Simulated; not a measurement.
## Debugging a calculation of TaO$_{2}$

The input below was meant for crystalline TaO$_{2}$, with PBEsol, plane waves and PAW.

```yaml
crystal:
  lattice:
    - [5.007146, 0.0, 0.0]
    - [0.0, 5.007146, 0.0]
    - [0.0, 0.0, 2.876101]
  atoms:
    - { symbol: Ta, position: [-0.0555559972, -0.0127702946, 0.4895494508] }
    - { symbol: Ta, position: [0.470434277, 0.501555515, -0.0378211749] }
    - { symbol: O, position: [0.7195498167, 0.2968067648, 0.5352415079] }
    - { symbol: O, position: [0.2650179288, 0.7426039422, 0.5159359668] }
    - { symbol: O, position: [0.1711011125, 0.2054160076, 0.0630386785] }
    - { symbol: O, position: [0.7626687609, 0.7598981893, 0.0023213489] }
basis:
  ecutwfc: 420
kpoints:
  mp_grid: { grid: [4, 4, 8] }
hamiltonian:
  xc: pbesol
scf:
  occupations: { method: gaussian, width: 0.1 }
output:
  forces: true
  stress: true
  eigenvalues: true
relax:
  adjacent_minimum: "off"
  f_tol: 0.005
  max_steps: 2
  cell: { stress_tol: 0.05 }
```

Command:

```bash
dft run input.yaml --threads 1 --pin off --max-ram 2560MiB --backend cpu --events-out ev --progress --plain --runs-dir out
```

The program printed (HF is the Harris–Foulkes energy, dr2 the density residual in eV):

```text
Symmetry: 1 space group operations
Space group: P1 (ITA 1), of the structure as read, at distance tolerance 4.2e-5 Å
k-points: 68 of 128 (time reversal used)
PAW frozen core: Ta, regenerated for the run's functional, and the local potential with it (the file was generated under x = pbe(κ = 0.804, μ = 0.2195), c = pbe(β = 0.0667))
PAW frozen core: O, regenerated for the run's functional, and the local potential with it (the file was generated under x = pbe(κ = 0.804, μ = 0.2195), c = pbe(β = 0.0667))
Initial density: superposition of atomic densities, corrected by the library's trained network
SCF iter   1: HF=-21861.282974 eV  Δρ=1.67e-2  dr2=1.59e-1
SCF iter   2: HF=-21861.270140 eV  Δρ=1.35e-2  dr2=8.96e-2
SCF iter   3: HF=-21861.248502 eV  Δρ=1.71e-3  dr2=4.43e-3
SCF iter   4: HF=-21861.248064 eV  Δρ=8.49e-4  dr2=1.24e-3
   ...
SCF 1 converged in 8 iterations: F = -21861.247879 eV  dr2 = 2.09e-8
relax step   1: F+E_penalty+E_count = -21861.24787884 eV  Δ(F+E_penalty+E_count) = +0.000e0 eV  max|allowed force component| = 2.510e0 eV/Å  Δτ_max = 0.0000 Å  P = -6.124 GPa  Ω = 72.108 Å³  (8 SCF iters, dr2 threshold 1.00e-7 eV, accepted)
Crystal: 6 atoms, lattice volume = 69.864 Å³
Basis set: ecut = 420 eV, 1381 PW (Γ), exchange–correlation on 72×72×40 points (8 copies of the dense FFT grid, shifted against one another)
Initial density: handed on by an earlier stage of this run
SCF iter  10: HF=-21861.938884 eV  Δρ=9.69e-7  dr2=1.19e-9
SCF iter  11: HF=-21861.938884 eV  Δρ=3.87e-7  dr2=1.17e-10
SCF iter  12: F=-21861.938884 eV  HF=-21861.938884 eV  Δρ=1.40e-7  dr2=9.57e-12
SCF 2 converged in 12 iterations: F = -21861.938884 eV  dr2 = 9.57e-12
relax step   2: F+E_penalty+E_count = -21861.93888412 eV  Δ(F+E_penalty+E_count) = -6.910e-1 eV  max|allowed force component| = 6.971e-1 eV/Å  Δτ_max = 0.1866 Å  P = +1.111 GPa  Ω = 69.864 Å³  energy of the carried Pulay correction = +1.022e-2 eV  (12 SCF iters, accepted)
Step failed. What follows is not a result of the run: it is the report of the last solve that finished, which converged after 12 SCF iterations.
Free energy (F): -21861.938884 eV
E sigma→0 (E₀):  -21861.931954 eV
Entropy (-TS):   -0.013861 eV (-2.310 meV/atom)
Fermi energy:    13.872117 eV
--- Forces (eV/Å), atoms counted from 1 ---
  atom   1  Ta     0.04683115    -0.43198598     0.40525665
  atom   2  Ta     0.56417307    -0.21429744     0.69713142
  atom   3  O     -0.28872640     0.29834854    -0.41559157
  atom   4  O     -0.40694644    -0.16054854    -0.39875312
  atom   5  O     -0.31130514     0.10057252    -0.38291939
  atom   6  O      0.39597521     0.40790949     0.09487615
--- Stress (GPa, compression-positive) ---
        3.064176       2.308641      -1.312883
        2.308641       1.313070      -1.039390
       -1.312883      -1.039390      -3.267501
  P = ⅓ Tr σ = 0.3699 GPa (3.699 kbar)
```

**Question.** Name the fault and the cure.

**Answer.** The fault is a relaxation cut at too few steps. Forces or stress still stood over their tolerances at the last step allowed. The cure is more steps.

The change to the input:

```diff
 relax:
-  max_steps: 2
+  max_steps: 100
```

With the mended input the run converges and gives a pressure of 0.00 GPa, no gap.

The mended run took 98 s on 1 thread of Oxide Virtual Turin-like Processor (Zen 5), with other jobs on the host, peak memory 0.45 GiB.